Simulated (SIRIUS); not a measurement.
## LaBi: equation of state with PBE

**Experimental background.**

“Tuning the electronic and the crystalline structure of LaBi by pressure”, 2016, arxiv:1607.03560 reports, for a powder of LaBi: bulk modulus 52 ± 1 GPa.

LaBi:

```
CELL_PARAMETERS angstrom
0.00000 3.28250 3.28250
3.28250 0.00000 3.28250
3.28250 3.28250 0.00000
ATOMIC_POSITIONS crystal
Bi 0.50000 0.50000 0.50000
La 0.00000 0.00000 0.00000
```

```
Program                                     : SIRIUS 7.12.0
Task                                        : equation of state
Functional                                  : PBE
Potentials or basis                         : all-electron FP-LAPW
Cutoff                                      : 168 eV
Basis                                       : apw+lo standard
k mesh                                      : 7 × 7 × 7
Occupations                                 : fermi-dirac, width 0.05 eV
Spin                                        : no spin polarisation
Muffin tin radii                            : Bi 2.65, La 2.65 bohr
Basis cutoff (gk_cutoff)                    : 3.51 1/bohr
Cutoff of density and potential (pw_cutoff) : 20 1/bohr
lmax of the basis                           : 11
lmax of density and potential               : 8
Valence relativity                          : iora
Core states                                 : Bi 1s2s2p3s3p3d4s4p4d5s, La 1s2s2p3s3p3d4s4p
Local orbitals (radial functions)           : Bi 17, La 14
Smallest sphere radius times basis cutoff   : 9.3
```

```
Equilibrium volume                      : 36.97 Å³/atom
Bulk modulus                            : 48 GPa
Pressure derivative of the bulk modulus : 4.0
```

Energy against volume, from the lowest point:
```
volume (Å³/atom)  energy (meV/atom)
          33.246              66.87
          33.954              42.24
          34.661              23.93
          35.368              10.97
          36.076               3.17
          36.783               0.00
          37.490               0.92
```

All runs of the series together: 8.3 min on 1 thread of AMD EPYC 9R45 96-Core Processor (Zen 5), with other jobs on the host.

Against the measured bulk modulus of LaBi, 52 GPa (powder; “Tuning the electronic and the crystalline structure of LaBi by pressure”, 2016, arxiv:1607.03560), the calculated 48 GPa is off by -7.6 %. The fit is for a static lattice scaled at fixed shape and fixed fractional positions.

 PBE usually gives volumes a little too large and moduli too small.
